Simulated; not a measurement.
## InCl2 — ¹¹⁵In NMR of the central transition

Cell: a Materials Project structure (computed, not necessarily an observed phase), atoms as given.

```cif
data_InCl2
_symmetry_space_group_name_H-M 'Pnna'
_symmetry_Int_Tables_number 52
_cell_length_a 7.7104
_cell_length_b 9.9209
_cell_length_c 9.9426
_cell_angle_alpha 90.000
_cell_angle_beta 90.000
_cell_angle_gamma 90.000
loop_
_atom_site_label
_atom_site_type_symbol
_atom_site_symmetry_multiplicity
_atom_site_Wyckoff_symbol
_atom_site_fract_x
_atom_site_fract_y
_atom_site_fract_z
In1 In 4 c 0.2500 0.0000 0.1862
In5 In 4 d 0.6883 0.2500 0.2500
Cl9 Cl 8 e 0.0006 0.0474 0.3194
Cl17 Cl 8 e 0.3400 0.1865 0.0522
```

One atom of each set is listed.

The numbers come from a DFT calculation (PBE, plane waves and PAW, scalar-relativistic, 420 eV cutoff, Γ-centred 5×4×4 k-points, Fermi–Dirac smearing 0.05 eV).

¹¹⁵In has I = 9/2 and Q = 772.0 mb (Pyykkö 2018); at 35.2 T its Larmor frequency is ν₀ = 330.4 MHz (from the bare nuclear moment; shielding lowers the observed one by a per cent or two). Only the quadrupole interaction is simulated: positions count from each site's isotropic chemical shift, and shift anisotropy, dipolar and J coupling are left out.

Simulated pattern of one In site (static powder, Gaussian broadening 6 kHz):

offset (kHz), height and a bar:
```
    -85.0          0 
    -80.7         10 ###
    -76.3         51 ###############
    -71.9         88 ##########################
    -67.6        100 ##############################
    -63.2         77 #######################
    -58.8         61 ##################
    -54.5         53 ################
    -50.1         48 ##############
    -45.8         45 #############
    -41.4         42 #############
    -37.0         40 ############
    -32.7         39 ############
    -28.3         38 ###########
    -23.9         37 ###########
    -19.6         36 ###########
    -15.2         36 ###########
    -10.9         36 ###########
     -6.5         36 ###########
     -2.1         34 ##########
      2.2         30 #########
      6.6         29 #########
     11.0         30 #########
     15.3         32 ##########
     19.7         35 ##########
     24.0         38 ###########
     28.4         44 #############
     32.8         57 #################
     37.1         82 #########################
     41.5         65 ####################
     45.9         12 ####
     50.2          0
```

(1) Which |C_Q| and η does the pattern imply?

## Answers

(1) The pattern spans 120 kHz before broadening and its centre of gravity is at -21.9 kHz, which fixes P_Q; the places of the horns and steps fix η. That gives P_Q = 72.2 MHz, |C_Q| = 72.1 MHz and η = 0.06, the values that the calculation gives site In1 (4 Cl at 2.38 Å). The other sites have |C_Q| = 20.9 MHz. The sign of C_Q can't be read from the pattern.

Without spin–orbit coupling (the program notes it for In) the gradients can shift by some per cent, and by up to a factor of two, as the program warns.

Cost: the run behind this (24 atoms in its input) took 2 min of wall time on 2 threads of Arm Neoverse V2, with a peak memory of 2.6 GiB. Launch command: `dft run input.yaml --threads 2 --pin off --max-ram 5120MiB --backend cpu --events-out ev --progress --plain --runs-dir out`. The host was shared, so the time is rough. The program was a development build.
